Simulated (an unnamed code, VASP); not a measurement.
## Cross-check of As17C (C_As) between VASP and the unnamed code

Aim: how closely do two programs agree when they are given the same cell, functional and k mesh? The cell is taken from a series of runs on this material, whose earlier steps may have relaxed, scaled, displaced or heated it; both programs get it as it stands.

Program: the unnamed code. Level of theory: plane waves, with VASP 6.6.1 beside it; PBE. Results are calculated unless marked as measured.

## Step 1: The structure

The cell holds 18 atoms: 17 As and 1 C. Cell: a = 10.816 Å, b = 10.816 Å, c = 30.000 Å, α = 90.0°, β = 90.0°, γ = 120.0°. It derives from As (As monolayer (from R-3m)), repeated 3×3×1. Vacuum lies along c. Nearest the centre at fractional (0.444, 0.556, 0.523): C18 at 0.87 Å, As9 at 2.34 Å, As10 at 2.36 Å, As16 at 2.36 Å, As11 at 3.53 Å, As4 at 3.53 Å, As17 at 3.53 Å, As2 at 3.54 Å.

## Step 2: unnamed code: single point, PBE

The unnamed code runs on its default PAW (the set named soft_2) files.

With cell and atoms fixed, the geometry can't cause a difference; cores, projectors, grids and the points listed under the comparison can.

Input file input.yaml:

```yaml
crystal:
  lattice:
    - [10.81644602, 0.0, 0.0]
    - [-5.40822301, 9.36731703, 0.0]
    - [0.0, 0.0, 30.0]
  atoms:
    - { symbol: As, position: [0.00199152, -0.00528444, 0.48129676] }
    - { symbol: As, position: [0.11497731, 0.23096888, 0.52209814] }
    - { symbol: As, position: [-0.00264931, 0.33837416, 0.47576676] }
    - { symbol: As, position: [0.11506402, 0.54952056, 0.52580386] }
    - { symbol: As, position: [0.00186856, 0.66930923, 0.48296013] }
    - { symbol: As, position: [0.11405795, 0.8935394, 0.53110373] }
    - { symbol: As, position: [0.32697137, -0.00546779, 0.48117384] }
    - { symbol: As, position: [0.45046003, 0.23100319, 0.52206367] }
    - { symbol: As, position: [0.34424699, 0.35433329, 0.47709733] }
    - { symbol: C, position: [0.44572932, 0.55757191, 0.49432293] }
    - { symbol: As, position: [0.34125099, 0.6569377, 0.47718211] }
    - { symbol: As, position: [0.44948131, 0.88450324, 0.52438285] }
    - { symbol: As, position: [0.66754508, 0.00106441, 0.47690003] }
    - { symbol: As, position: [0.77901371, 0.22375654, 0.52436407] }
    - { symbol: As, position: [0.67531047, 0.33815117, 0.47564385] }
    - { symbol: As, position: [0.76830217, 0.54912877, 0.52563154] }
    - { symbol: As, position: [0.64932744, 0.65671242, 0.47714426] }
    - { symbol: As, position: [0.76895681, 0.88436175, 0.52424743] }
  periodic: [true, true, false]
basis:
  ecutwfc: 420
  xc_grid: 2
hamiltonian:
  xc: pbe
kpoints:
  mp_grid: { grid: [2, 2, 1] }
magnetization:
  spin_polarized: true
  initial_magnetization: 3
  spin_locking: { lock_magnetization: hard }
scf:
  occupations: { method: fermi_dirac, width: 0.01 }
  max_iter: 60
output:
  forces: true
  eigenvalues: true
  eigenstates: { localisation: true }
  populations: true
  dos: { e_range: [-4, 4], de: 0.05, method: smearing }
checkpoint:
  write: "../q0_M3.point.pbe.run"
  compress: false
  write_wavefunctions: false
  write_every: 100000
```

Run with:

```sh
> dft run input.yaml --threads 4 --pin off --max-ram 10362MiB --backend cpu --events-out ev --progress --plain --runs-dir out
```

Numbers of over 12 decimals in the logs are rounded to 6 here.

Log:

```text
Engine: dft, aarch64-unknown-linux-gnu
Pseudopotentials: kind: paw
Pseudopotential: As, paw, valence charge 15, recommended cutoff 420 eV (normal), As.paw
Pseudopotential: C, paw, valence charge 4, recommended cutoff 420 eV (normal), C.paw
Functional definition: PBE
  parameter kappa = 0.804
  parameter beta = 0.066725
  exchange = pbe_x(kappa = kappa, mu = beta*pi^2/3)
  correlation = pbe_c(beta = beta)
Crystal: 18 atoms, lattice volume = 3039.632 Å³
Basis set: ecut = 420 eV, 59321 PW (Γ), exchange–correlation on 150×150×432 points (8 copies of the dense FFT grid, shifted against one another)
Bands: 158, of which v1, the nominal top of the filled ones, is band 130 counted from 1 (129 counted from 0)
Symmetry: 1 space group operations
Space group: P1 (ITA 1), of the structure as read, at distance tolerance 1.4e-4 Å
Magnetic group: BNS 1.1 (UNI 1), of the structure as read, at distance tolerance 1.4e-4 Å
k-points: 4
Non-local potential: As, projectors of the file, l = 0: 2, l = 1: 2, l = 2: 3, l = 3: 1
Non-local potential: C, projectors of the file, l = 0: 2, l = 1: 2, l = 2: 1
PAW form: soft (Blöchl's): semilocal exchange-correlation on the pseudo side does not see the compensation charge
PAW one-centre angular grid: As, 590 points (default); XC on 64 Gauss nodes
PAW one-centre angular grid: C, 110 points (default); XC on 64 Gauss nodes
Initial density: superposition of atomic densities (neutral atoms: chi_scale 0, normalization atom)
Starting moments: Σ|m| = 3 μB on 18 of 18 sites
Initial wavefunctions: pseudopotential atomic-orbital guess
Functional: x = pbe(κ = 0.804, μ = 0.219515), c = pbe(β = 0.066725)
SCF iter   1: F=—  HF=-82801.685540 eV  |F-HF|=—  |Δ(HF+E_count)|=         —  Δρ=9.12e-3 (↑9.12e-3 ↓7.98e-3)  dr2=9.52e0  dr2_m=6.17e-1  M=3.000 μB ∫|m|=3.019 μB  β_m=0.30  ethr=3.10e-3  ⟨swp⟩=8.2  Hψ=5171  notcnv=0  defer=50
preconditioner: auto → Resta (q_TF=auto, 1.810 Å⁻¹)  ε∞=1.5  [insulator: Δε(μ)=0.032 eV  Ē_g=8.451 eV  σ=0.010 eV  W_gap=0.64  n_scr=298 (ndim 8)  ℏωp=6.2 eV  f_vac=0.809  D(μ)=11.45/eV (n_scr^D=36)  ε∞_Penn≈1.5  vacuum switching on, ρ_ref=5.2e-3 e/Å³]
spin=Collinear: Resta preconditioning applied to the charge; magnetization (m = ρ↑ − ρ↓) channel mixes plain (no charge-response kernel on spin).
SCF iter   2: F=—  HF=-82800.444990 eV  |F-HF|=—  |Δ(HF+E_count)|=    1.24e0  Δρ=5.40e-3 (↑4.94e-3 ↓5.40e-3)  dr2=2.26e0  dr2_m=3.27e-1  M=3.000 μB ∫|m|=3.019 μB  β_m=0.31  ethr=3.10e-3  ⟨swp⟩=3.9  Hψ=1998  notcnv=0  defer=162
SCF iter   3: F=—  HF=-82800.289663 eV  |F-HF|=—  |Δ(HF+E_count)|=   1.55e-1  Δρ=3.77e-3 (↑3.77e-3 ↓3.39e-3)  dr2=8.30e-1  dr2_m=1.74e-1  M=3.000 μB ∫|m|=3.020 μB  β_m=0.41  ethr=8.73e-4  ⟨swp⟩=3.8  Hψ=2002  notcnv=0  defer=162
SCF iter   4: F=—  HF=-82800.312988 eV  |F-HF|=—  |Δ(HF+E_count)|=   2.33e-2  Δρ=1.13e-3 (↑1.00e-3 ↓1.13e-3)  dr2=3.91e-1  dr2_m=1.31e-2  M=3.000 μB ∫|m|=3.025 μB  β_m=0.36  ethr=3.21e-4  ⟨swp⟩=3.1  Hψ=1800  notcnv=0  defer=165
SCF iter   5: F=—  HF=-82800.279211 eV  |F-HF|=—  |Δ(HF+E_count)|=   3.38e-2  Δρ=4.84e-4 (↑3.84e-4 ↓4.84e-4)  dr2=4.95e-2  dr2_m=2.61e-3  M=3.000 μB ∫|m|=3.027 μB  β_m=0.32  ethr=1.51e-4  ⟨swp⟩=3.9  Hψ=1883  notcnv=0  defer=165
SCF iter   6: F=—  HF=-82800.275637 eV  |F-HF|=—  |Δ(HF+E_count)|=   3.57e-3  Δρ=2.87e-4 (↑2.82e-4 ↓2.87e-4)  dr2=2.53e-3  dr2_m=1.55e-3  M=3.000 μB ∫|m|=3.028 μB  β_m=0.44  ethr=1.91e-5  ⟨swp⟩=3.4  Hψ=1679  notcnv=0  defer=162
SCF iter   7: F=—  HF=-82800.277741 eV  |F-HF|=—  |Δ(HF+E_count)|=   2.10e-3  Δρ=1.61e-4 (↑1.61e-4 ↓1.40e-4)  dr2=5.95e-4  dr2_m=5.39e-4  M=3.000 μB ∫|m|=3.029 μB  β_m=0.51  ethr=9.76e-7  ⟨swp⟩=3.0  Hψ=1837  notcnv=0  defer=162
SCF iter   8: F=—  HF=-82800.278554 eV  |F-HF|=—  |Δ(HF+E_count)|=   8.13e-4  Δρ=7.99e-5 (↑7.99e-5 ↓6.69e-5)  dr2=4.04e-4  dr2_m=1.35e-4  M=3.000 μB ∫|m|=3.030 μB  β_m=0.49  ethr=2.30e-7  ⟨swp⟩=3.0  Hψ=1892  notcnv=0  defer=162
SCF iter   9: F=—  HF=-82800.278689 eV  |F-HF|=—  |Δ(HF+E_count)|=   1.35e-4  Δρ=3.70e-5 (↑3.70e-5 ↓3.63e-5)  dr2=6.70e-5  dr2_m=3.28e-5  M=3.000 μB ∫|m|=3.030 μB  β_m=0.54  ethr=1.56e-7  ⟨swp⟩=2.9  Hψ=1567  notcnv=0  defer=162
SCF iter  10: F=—  HF=-82800.279018 eV  |F-HF|=—  |Δ(HF+E_count)|=   3.30e-4  Δρ=2.08e-5 (↑1.45e-5 ↓2.08e-5)  dr2=3.44e-5  dr2_m=6.84e-6  M=3.000 μB ∫|m|=3.030 μB  β_m=0.49  ethr=2.59e-8  ⟨swp⟩=3.0  Hψ=1927  notcnv=0  defer=162
SCF iter  11: F=—  HF=-82800.279023 eV  |F-HF|=—  |Δ(HF+E_count)|=   4.48e-6  Δρ=1.23e-5 (↑1.23e-5 ↓6.67e-6)  dr2=1.49e-5  dr2_m=1.61e-6  M=3.000 μB ∫|m|=3.030 μB  β_m=0.44  ethr=1.33e-8  ⟨swp⟩=3.0  Hψ=1688  notcnv=0  defer=162
SCF iter  12: F=—  HF=-82800.279023 eV  |F-HF|=—  |Δ(HF+E_count)|=   1.20e-7  Δρ=4.07e-6 (↑4.07e-6 ↓3.85e-6)  dr2=7.12e-7  dr2_m=3.07e-7  M=3.000 μB ∫|m|=3.030 μB  β_m=0.48  ethr=5.74e-9  ⟨swp⟩=2.5  Hψ=1538  notcnv=0  defer=162
[...]
atom   1  As    -0.00155176    -0.00049516    -0.00251178
  atom   2  As    -0.00374257     0.01205085     0.00845673
  atom   3  As     0.00153697    -0.00731411    -0.00028673
  atom   4  As    -0.00123139    -0.01012956     0.00107144
  atom   5  As    -0.00192931     0.00437030    -0.00181767
  atom   6  As    -0.00353436    -0.00392021    -0.02039448
  atom   7  As     0.00422373     0.00804069     0.00979410
  atom   8  As     0.00085819     0.00446120    -0.00183619
  atom   9  As     0.00326767     0.00145834     0.00285064
  atom  10  C     -0.00650670    -0.00604699    -0.01671634
  atom  11  As     0.01378185    -0.00415809     0.01548164
  atom  12  As     0.00412441     0.00191508    -0.00561921
  atom  13  As    -0.00557565     0.01097107    -0.01211602
  atom  14  As    -0.00488554     0.00302012     0.00109936
  atom  15  As    -0.00213959    -0.01478356    -0.00508199
  atom  16  As     0.00409742     0.00245440     0.00739139
  atom  17  As    -0.00218670    -0.00033542     0.01324689
  atom  18  As     0.00139297    -0.00155800     0.00698397
  max |Σ_I F_I| component: 4.25e-6 eV/Å
--- Band table (eV; the first three rows and the last of 8) ---
  k-point 0 ↑: bands = [... 126 lower, -5.9585, -5.5700, -5.5305, -5.2908, -4.0064, -3.9797, -3.9588, -3.8171, ... 24 higher]
  k-point 1 ↑: bands = [... 126 lower, -5.8933, -5.7652, -5.7550, -4.8682, -3.5840, -3.3783, -3.1149, -2.9531, ... 24 higher]
  k-point 2 ↑: bands = [... 126 lower, -5.9015, -5.7782, -5.7207, -4.8612, -3.5987, -3.3275, -3.1149, -2.9789, ... 24 higher]
  k-point 3 ↓: bands = [... 126 lower, -5.7881, -5.6433, -5.5136, -4.1765, -3.3803, -3.2088, -2.9879, -2.8528, ... 24 higher]
  ° read free of the cell's end (the report's vacuum.weakly_bound_levels)
--- Löwdin populations: 18 sites ---
  site symbol       q [e]    m [muB]
     0     As     14.9484     0.0958
     1     As     14.9551     0.2483
     2     As     14.9489     0.0968
     3     As     14.9512     0.1512
     4     As     14.9783     0.1135
     5     As     14.9453     0.0567
     6     As     14.9487     0.0947
     7     As     14.9559     0.2485
     8     As     14.7291     0.2069
     9      C      4.5628     0.6070
    10     As     14.7604     0.1311
    11     As     14.9519     0.1534
    12     As     14.9409     0.0793
    13     As     14.9618     0.0731
    14     As     14.9487     0.0953
    15     As     14.9515     0.1541
    16     As     14.7588     0.1333
    17     As     14.9514     0.1559
  spilling = 0.003285 (of n_electrons = 259.000000)
```

Run time: 2 min. Hardware: 4 threads of Arm Neoverse V2, shared host; peak memory 8.8 GiB.

The column dr2 measures how far the density is from self-consistency, as an energy; F and HF (Harris–Foulkes) agree once it is small.

(Continued in part 2 of 2.)

[Lines on the potential files, build, host, timing and source positions are cut from VASP's logs without a mark.]

[Logs are printed without paths, hosts, clocks, repeated set-up lines and the standing remarks that a program may print on its own settings, such as how far it seeks lower states.]

[Hosts, paths, dates, database ids (printed as entryN), source tags and the programs' standing remarks are cut or masked in the printed files.]

[VASP runs that did not converge can be left out without a line of their own.]
